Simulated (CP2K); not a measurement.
# NiO2 (P-3m1) in CP2K: single point with PBE

Aim: the single point of NiO2 with PBE.

Everything below comes from runs of CP2K 2026.2. Logs are shortened: lines on timing, memory, paths and dates and some standing lists are left out, and cuts for length are marked.

### Step 1. Starting point

Symmetry: P-3m1, No. 164, trigonal system. Conventional cell: a = 2.799 Å, b = 2.799 Å, c = 4.618 Å, α = 90.00°, β = 90.00°, γ = 120.00°. Ni (site symmetry -3m) is surrounded by 6 O at 1.88 Å. Around O (site symmetry 3m) lie 3 Ni at 1.88 Å.

The cell comes from a database or a generator and needn't be the stable form of this composition.

### Step 2. Single point, PBE, collinear spin, ferromagnetic start

Contents of nio2_scf.inp:

```
&GLOBAL
  PROJECT nio2_scf
  RUN_TYPE ENERGY_FORCE
  PRINT_LEVEL LOW
&END GLOBAL
&FORCE_EVAL
  METHOD QS
  STRESS_TENSOR ANALYTICAL
  &DFT
    BASIS_SET_FILE_NAME BASIS_MOLOPT_UCL
    BASIS_SET_FILE_NAME BASIS_MOLOPT_UZH
    POTENTIAL_FILE_NAME GTH_POTENTIALS
    UKS T
    MULTIPLICITY 3
    &MGRID
      CUTOFF 600
      REL_CUTOFF 60
      NGRIDS 5
    &END MGRID
    &QS
      METHOD GPW
      EPS_DEFAULT 1.0E-10
    &END QS
    &KPOINTS
      SCHEME MONKHORST-PACK 11 11 6
      GAMMA_CENTERED T
      SYMMETRY T
      SYMMETRY_BACKEND SPGLIB
    &END KPOINTS
    &SCF
      SCF_GUESS ATOMIC
      EPS_SCF 1.0E-6
      MAX_SCF 150
      ADDED_MOS 15 17
      CHOLESKY OFF
      EPS_EIGVAL 1.0E-7
      &DIAGONALIZATION ON
        ALGORITHM STANDARD
      &END DIAGONALIZATION
      &MIXING ON
        METHOD PULAY_MIXING
        ALPHA 0.4
        BETA 1.5
        NBUFFER 6
      &END MIXING
      &SMEAR ON
        METHOD FERMI_DIRAC
        ELECTRONIC_TEMPERATURE [K] 580.226
      &END SMEAR
    &END SCF
    &XC
      &XC_FUNCTIONAL PBE
      &END XC_FUNCTIONAL
    &END XC
    &PRINT
      &KPOINTS ON
      &END KPOINTS
      &MULLIKEN ON
      &END MULLIKEN
      &MO ON
        ENERGIES T
        OCCUPATION_NUMBERS T
        &EACH
          QS_SCF 0
        &END EACH
        ADD_LAST NUMERIC
      &END MO
      &E_DENSITY_CUBE ON
        STRIDE 2
      &END E_DENSITY_CUBE
      &V_HARTREE_CUBE ON
        STRIDE 2
      &END V_HARTREE_CUBE
      &ELF_CUBE ON
        STRIDE 2
      &END ELF_CUBE
    &END PRINT
  &END DFT
  &SUBSYS
    &CELL
      A 2.7987818650 0.0000000000 0.0000000000
      B -1.3993909325 2.4238161948 0.0000000000
      C 0.0000000000 0.0000000000 4.6182730000
      PERIODIC XYZ
    &END CELL
    &COORD
      SCALED
      Ni  0.0000000000 0.0000000000 0.5000000000
      O   0.3333333333 0.6666666667 0.2939610000
      O   0.6666666667 0.3333333333 0.7060390000
    &END COORD
    &KIND Ni
      BASIS_SET TZVP-MOLOPT-SR-GTH-q18
      POTENTIAL GTH-PBE-q18
      MAGNETIZATION 2.5
    &END KIND
    &KIND O
      BASIS_SET TZVP-MOLOPT-PBE-GTH-q6
      POTENTIAL GTH-PBE-q6
      POTENTIAL_FILE_NAME POTENTIAL_UZH
    &END KIND
    &PRINT
      &ATOMIC_COORDINATES ON
      &END ATOMIC_COORDINATES
      &CELL ON
      &END CELL
    &END PRINT
  &END SUBSYS
  &PRINT
    &FORCES ON
    &END FORCES
    &STRESS_TENSOR ON
    &END STRESS_TENSOR
  &END PRINT
&END FORCE_EVAL
```

Potentials or basis: GTH_POTENTIALS Ni GTH-PBE-q18; POTENTIAL_UZH O GTH-PBE-q6; TZVP-MOLOPT-SR-GTH, TZVP-MOLOPT-PBE-GTH basis.

Run with:

```sh
$ OMP_NUM_THREADS=2 cp2k.psmp -i nio2_scf.inp -o nio2_scf.out
```

nio2_scf.out:

```text

 CP2K| version string:                                       CP2K version 2026.2
 CP2K| Input file name                                              nio2_scf.inp

 GLOBAL| Force Environment number                                              1
 GLOBAL| Basis set file name                                    BASIS_MOLOPT_UCL
 GLOBAL| Potential file name                                      GTH_POTENTIALS
 GLOBAL| MM Potential file name                                     MM_POTENTIAL
 GLOBAL| Coordinate file name                                      __STD_INPUT__
 GLOBAL| Method name                                                        CP2K
 GLOBAL| Project name                                                   nio2_scf
 GLOBAL| Run type                                                   ENERGY_FORCE
 GLOBAL| FFT library                                                       FFTW3
[... 5 lines left out ...]
 GLOBAL| Global print level                                                  LOW
 GLOBAL| Total number of message passing processes                             1
 GLOBAL| Number of threads for this process                                    2
 GLOBAL| CPU model name                                                  UNKNOWN

 CELL| Volume [angstrom^3]:                                            31.329130
 CELL| Vector a [angstrom]:       2.799     0.000     0.000   |a| =     2.798782
 CELL| Vector b [angstrom]:      -1.399     2.424     0.000   |b| =     2.798782
 CELL| Vector c [angstrom]:       0.000     0.000     4.618   |c| =     4.618273
 CELL| Angle (b,c), alpha [degree]:                                    90.000000
 CELL| Angle (a,c), beta  [degree]:                                    90.000000
 CELL| Angle (a,b), gamma [degree]:                                   120.000000
 CELL| Numerically orthorhombic:                                              NO
 CELL| Periodicity                                                           XYZ

 CELL_REF| Volume [angstrom^3]:                                        31.329130
 CELL_REF| Vector a [angstrom     2.799     0.000     0.000   |a| =     2.798782
 CELL_REF| Vector b [angstrom    -1.399     2.424     0.000   |b| =     2.798782
 CELL_REF| Vector c [angstrom     0.000     0.000     4.618   |c| =     4.618273
 CELL_REF| Angle (b,c), alpha [degree]:                                90.000000
 CELL_REF| Angle (a,c), beta  [degree]:                                90.000000
 CELL_REF| Angle (a,b), gamma [degree]:                               120.000000
 CELL_REF| Numerically orthorhombic:                                          NO
 CELL_REF| Periodicity                                                       XYZ
[... 10 lines left out ...]

  Total number of            - Atomic kinds:                                   2
                             - Atoms:                                          3
                             - Shell sets:                                     3
                             - Shells:                                        25
                             - Primitive Cartesian functions:                 16
                             - Cartesian basis functions:                     77
                             - Spherical basis functions:                     69

  Maximum angular momentum of- Orbital basis functions:                        3
                             - Local part of the GTH pseudopotential:          2
                             - Non-local part of the GTH pseudopotential:      3

 MODULE QUICKSTEP: ATOMIC COORDINATES IN ANGSTROM

   Atom Kind Element         X             Y             Z       Z(eff)     Mass
      1    1 Ni   28      0.000000      0.000000      2.309137  18.0000  58.6934
      2    2 O     8     -0.000000      1.615877      1.357592   6.0000  15.9994
      3    2 O     8      1.399391      0.807939      3.260681   6.0000  15.9994

 SCF PARAMETERS         Density guess:                                    ATOMIC
                        --------------------------------------------------------
                        max_scf:                                             150
                        max_scf_history:                                       0
                        max_diis:                                              4
[... 5 lines left out ...]
                        --------------------------------------------------------
                        level_shift [a.u.]:                             0.000000
                        added MOs                                        15   17
                        --------------------------------------------------------
                        Mixing method:                              PULAY_MIXING
                                                charge density mixing in g-space
                        --------------------------------------------------------
[... 9 lines left out ...]
 *******************************************************************************
 BRILLOUIN| K-point scheme                                        Monkhorst-Pack
 BRILLOUIN| K-Point grid                                            11   11    6
 BRILLOUIN| Gamma-centered k-point mesh                                     ON
 BRILLOUIN| K-point symmetry accuracy                               0.100000E-05
[... 53 lines left out ...]
 Number of electrons:                                                         16
 Number of occupied orbitals:                                                 16
 Number of molecular orbitals:                                                31

 Spin 2

 Number of electrons:                                                         14
 Number of occupied orbitals:                                                 14
 Number of molecular orbitals:                                                31

 Number of orbital functions:                                                 69
 Number of independent orbital functions:                                     69

 SCF WAVEFUNCTION OPTIMIZATION

  Step     Update method      Time    Convergence         Total energy    Change
  ------------------------------------------------------------------------------
     1 NoMix/Diag. 0.40E+00    6.1     0.71568212      -201.9000299889 -2.02E+02
     2 Pulay/Diag. 0.40E+00    5.3     0.25198203      -203.0260536823 -1.13E+00
     3 Pulay/Diag. 0.40E+00    5.3     0.24025805      -198.8810970442  4.14E+00
     4 Pulay/Diag. 0.40E+00    5.3     0.17938249      -203.9651472783 -5.08E+00
     5 Pulay/Diag. 0.40E+00    5.2     0.22682856      -201.9327170522  2.03E+00
     6 Pulay/Diag. 0.40E+00    5.4     0.40629256      -201.9113933029  2.13E-02
     7 Pulay/Diag. 0.40E+00    5.3     0.17109044      -201.3802147697  5.31E-01
     8 Pulay/Diag. 0.40E+00    5.3     0.26238011      -201.7136076654 -3.33E-01
     9 Pulay/Diag. 0.40E+00    5.3     0.59077941      -201.9086124386 -1.95E-01
    10 Pulay/Diag. 0.40E+00    5.4     1.30000025      -201.2807265851  6.28E-01
    11 Pulay/Diag. 0.40E+00    5.4     0.25245910      -199.7555516111  1.53E+00
[... 24 lines left out ...]
    36 Pulay/Diag. 0.40E+00    5.3     0.00159710      -201.3202916973  1.51E-01
    37 Pulay/Diag. 0.40E+00    5.3     0.00080858      -201.3183317572  1.96E-03
    38 Pulay/Diag. 0.40E+00    5.3     0.00066681      -201.3140660894  4.27E-03
    39 Pulay/Diag. 0.40E+00    5.3     0.00053440      -201.3132204944  8.46E-04
    40 Pulay/Diag. 0.40E+00    5.3     0.00022167      -201.3134560616 -2.36E-04
    41 Pulay/Diag. 0.40E+00    5.3     0.00005407      -201.3146970181 -1.24E-03
    42 Pulay/Diag. 0.40E+00    5.3     0.00005034      -201.3134983786  1.20E-03
    43 Pulay/Diag. 0.40E+00    5.3     0.00001199      -201.3143007939 -8.02E-04
    44 Pulay/Diag. 0.40E+00    5.3     0.00000170      -201.3139925282  3.08E-04
    45 Pulay/Diag. 0.40E+00    5.4     0.00000065      -201.3139697668  2.28E-05

  *** SCF run converged in    45 steps ***

  Electronic density on regular grids:        -29.9999999722        0.0000000278
  Core density on regular grids:               29.9999999994       -0.0000000006
  Total charge density on r-space grids:        0.0000000272
  Total charge density g-space grids:           0.0000000272

  Overlap energy of the core charge distribution:               0.00000000000002
  Self energy of the core charge distribution:               -344.22251375799971
  Core Hamiltonian energy:                                     96.36291846532477
  Hartree energy:                                              70.37426087942289
  Exchange-correlation energy:                                -23.82863522707400
  Electronic entropic energy:                                  -0.00000012645952
  Fermi energy:                                                 0.19578049455380

  Total energy:                                              -201.31396976678553
  Total energy (extrapolated to T->0):                       -201.31396970355578

 MO| ALPHA EIGENVALUES AND OCCUPATION NUMBERS FOR K POINT 1
 MO|
 MO|  Index      Eigenvalue [a.u.]        Eigenvalue [eV]             Occupation
 MO|      1              -3.746593            -101.949987               1.000000
 MO|      2              -2.155555             -58.655628               1.000000
 MO|      3              -2.154232             -58.619631               1.000000
 MO|      4              -2.143579             -58.329740               1.000000
 MO|      5              -0.472380             -12.854105               1.000000
 MO|      6              -0.469433             -12.773910               1.000000
[... 508 lines left out ...]
 MO|     30               1.528137              41.582727               0.000000
 MO|     31               1.611908              43.862250               0.000000
 MO| Sum:                                                              15.000000
 MO| E(Fermi):            0.195780 a.u.          5.327458 eV

 [... the levels of further k-points ...]

  Integrated spin density:                                          0.0000000000
  Integrated absolute spin density:                                 0.0000000584

 The sum of alpha and beta density is written in Cube    file format to the file:

 nio2_scf-ELECTRON_DENSITY-1_0.cube

 The spin density is written in Cube    file format to the file:

 nio2_scf-SPIN_DENSITY-1_0.cube

 !-----------------------------------------------------------------------------!
                     Mulliken Population Analysis

 #  Atom  Element  Kind  Atomic population (alpha,beta) Net charge  Spin moment
       1     Ni       1         8.734885     8.734885     0.530230     0.000000
       2     O        2         3.132557     3.132557    -0.265115    -0.000000
       3     O        2         3.132558     3.132558    -0.265115    -0.000000
 # Total charge and spin       15.000000    15.000000    -0.000000     0.000000

 !-----------------------------------------------------------------------------!

               ----- ELF is computed on the real space grid -----

 ELF is written in Cube    file format to the file:

 nio2_scf-ELF_S1-1_0.cube

 ELF is written in Cube    file format to the file:

 nio2_scf-ELF_S2-1_0.cube

 ENERGY| Total FORCE_EVAL ( QS ) energy [hartree]           -201.313964011076337

 FORCES| Atomic forces [hartree/bohr]
 FORCES|   Atom     x               y               z               |f|
 FORCES|      1 -2.06649205E-13  1.28889211E-13  1.82784576E-08   1.82784576E-08
 FORCES|      2  4.58649689E-07 -2.70196181E-07 -3.04576585E-03   3.04576590E-03
 FORCES|      3 -4.58649624E-07  2.70196124E-07  3.04574788E-03   3.04574793E-03
 FORCES| Sum    -1.42278670E-13  7.14124464E-14  3.09505065E-10
 FORCES| Total atomic force                                       3.09505106E-10

 STRESS| Analytical stress tensor [bar]
 STRESS|                        x                   y                   z
 STRESS|      x        4.94575958569E+04  -9.76945413091E+00  -2.70970409982E+00
 STRESS|      y       -9.76945413091E+00   4.94464102728E+04   1.60673238401E+00
 STRESS|      z       -2.70970409982E+00   1.60673238401E+00   2.31394783844E+04
 STRESS| 1/3 Trace                                             4.06811615047E+04
 STRESS| Determinant                                           5.65876050145E+13

 STRESS| Eigenvectors and eigenvalues of the analytical stress tensor [bar]
 STRESS|                        1                   2                   3
 STRESS| Eigenvalues   2.31394780074E+04   4.94407459979E+04   4.94632605088E+04
 STRESS|      x           0.000102936988      0.501585140728      0.865108279931
 STRESS|      y          -0.000061038160      0.865108286054     -0.501585137016
 STRESS|      z           0.999999992839      0.000001172954     -0.000119667475
```

It took 4.3 min on 2 threads of Arm Neoverse V1, shared host; peak memory 0.42 GiB.

What came out:

```
Free energy      : -5478.0316 eV
Pressure         : 4.1 GPa
Largest force    : 0.157 eV/Å
Net moment       : 0.00 μB per cell
Absolute moment  : 0.00 μB per cell
Mulliken charges : Ni +0.53; O -0.27 e
```

Forces in eV/Å, atoms in the order of the input:
```
Ni   0.000  0.000  0.000
O    0.000  0.000 -0.157
O    0.000  0.000  0.157
```

Caveat: the starting moments collapsed, and a magnetic state may lie lower; Mulliken charges move with the basis; the basis of atomic orbitals isn't converged, which shifts pressures, moduli and gaps.

### Step 3. The reference run

An earlier run on the cell as given: functional PBE; potentials or basis GTH_POTENTIALS Ni GTH-PBE-q18; POTENTIAL_UZH O GTH-PBE-q6; TZVP-MOLOPT-SR-GTH, TZVP-MOLOPT-PBE-GTH basis; density cutoff 8163 eV; k mesh 11 × 11 × 6; occupations fermi-dirac, width 0.05 eV; collinear spin, ferromagnetic start; starting moments [1.0, 0.0, 0.0] μB.

* Pressure: 4.1 GPa
* Largest force: 0.157 eV/Å
* Net moment: 0.00 μB per cell
* Absolute moment: 0.00 μB per cell
* Mulliken charges: Ni +0.53; O -0.27 e
* Hirshfeld charges: Ni +0.26; O -0.13 e
